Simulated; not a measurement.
Input deck for the program, then the block of the output on the nuclei.

The start is a COD entry.

```yaml
crystal:
  lattice:
    - [-1.826, 2.4156, 2.7172]
    - [1.826, -2.4156, 2.7172]
    - [1.826, 2.4156, -2.7172]
  atoms:
    - { symbol: Li, position: [0.736, 0.236, 0.5] }
    - { symbol: Li, position: [0.264, 0.764, 0.5] }
    - { symbol: C, position: [0.1269, 0.0, 0.1269] }
    - { symbol: C, position: [0.8731, 0.0, 0.8731] }
kpoints:
  mp_grid: { grid: [9, 9, 9] }
scf:
  occupations: { method: fermi_dirac, width: 0.05 }
hamiltonian:
  xc: pbe
  pseudopotentials: { kind: paw }
output:
  forces: true
  stress: true
  populations: true
  efg: { quadrupole_moments_barn: { Li: -0.0401 }, contact_densities: true }
  write_density: true
  write_potential: true
  elf: true
  volumetric_format: npy
relax:
  f_tol: 0.02
  max_steps: 60
```

```sh
dft run input.yaml --threads 1 --pin off --max-ram 2560MiB --backend cpu --events-out ev --progress --plain --runs-dir out
```

The run relaxes the ions first, and the block belongs to the relaxed positions.

Of the output, the block on the nuclei alone is shown; the set-up, the SCF iterations, energies, forces and stress are cut. One atom of each set with nearly equal values is shown.

```
--- PAW observables at the nuclei: V_zz in 10²¹ V/m², potentials from the cell's mean, atoms counted from 1 ---
  atom   1  Li V_zz =    +0.075424   η = 0.0613   by run symmetry: allowed   C_q = -0.0731 MHz
            electrostatic potential = -164.560950 V   contact ρ = 94.495123 e/Å³
  atom   3  C  V_zz =    -6.515724   η = 0.0132   by run symmetry: allowed
            electrostatic potential = -410.437882 V   contact ρ = 870.619699 e/Å³
```

The relaxation (4 steps) took 12 s of wall time (12 s of CPU time) and 0.45 GiB at its peak, on 1 thread of Intel Xeon Platinum 8488C (Sapphire Rapids) (x86_64; 2 cores open to the job, memory cap 2.5 GiB, no GPU), a shared host with a load of 0.5 a core.

With these PAW files V_zz is typically within 2 to 3 % of all-electron values, but misses above 10 % occur on Li.
